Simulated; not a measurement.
SrFeO3:

```
Sr Fe O
1.0
     3.82881    0.00000    0.00000
     0.00000    3.82881    0.00000
     0.00000    0.00000    3.82881
Sr Fe O
1 1 3
Cartesian
  0.0000 0.0000 0.0000
  1.9144 1.9144 1.9144
  1.9144 1.9144 0.0000
  1.9144 0.0000 1.9144
  0.0000 1.9144 1.9144
```

The cell is a database's computed one.

Base run:

| Property | Result |
| --- | --- |
| Program | unnamed code |
| Functional | PBEsol |
| Potentials or basis | built-in PAW |
| Cutoff | 420 eV (not typed: the program's choice for these potentials) |
| k mesh | 5 × 5 × 5 |
| Occupations | fermi-dirac, width 0.05 eV |
| Spin | collinear spin, ferromagnetic start |
| Starting moments | [0.0, 3.0, 0.0, 0.0, 0.0] μB |
| Hubbard terms | Fe d U = 2 eV |

Its results: band gap on the k mesh none (metal or under the smearing width); pressure -2.5 GPa; net moment 3.76 μB per cell; site moments Sr +0.01; Fe +3.02; O +0.13 μB.

After a change of settings the same cell gave: band gap on the k mesh none (metal or under the smearing width); pressure 7.0 GPa; net moment 4.24 μB per cell; site moments Sr +0.01; Fe +3.73; O +0.02 μB. Which change was it?
A. functional from PBEsol to revPBE; hubbard terms from Fe d U = 2 eV to none; hubbard projectors from ortho-atomic (the default) to none
B. functional from PBEsol to BLYP; hubbard terms from Fe d U = 2 eV to none; hubbard projectors from ortho-atomic (the default) to none
C. hubbard terms from Fe d U = 2 eV to Fe d U = 8 eV
D. hubbard terms from Fe d U = 2 eV to none; hubbard projectors from ortho-atomic (the default) to none

C.

Caveats: the magnetic or orbital state may not be the lowest; a cell with one magnetic atom can't hold antiferromagnetic order, which such compounds often take; the PAW data sets come from PBE, with cores solved anew for the run's functional, which leaves a small shift of forces and pressure.

Timing: 10 timed runs behind this (inputs of 5 atoms) took 2.1 to 28 s of wall time each (median 7.6 s), on 2 threads of Intel Xeon Platinum 8259CL (Skylake/Cascade Lake). Among them: PBEsol single point, 2.1 s; BLYP band structure, 6.4 s; revPBE band structure, 8.8 s; PBEsol+U single point (6 runs), 3.2 to 28 s each. Launch command: `dft run input.yaml --threads 2 --pin off --max-ram 5632MiB --backend cpu --events-out ev --progress --plain --runs-dir out`. The times give a sense of scale, and aren't a controlled comparison. The hosts were shared with other jobs. The program was a development build.
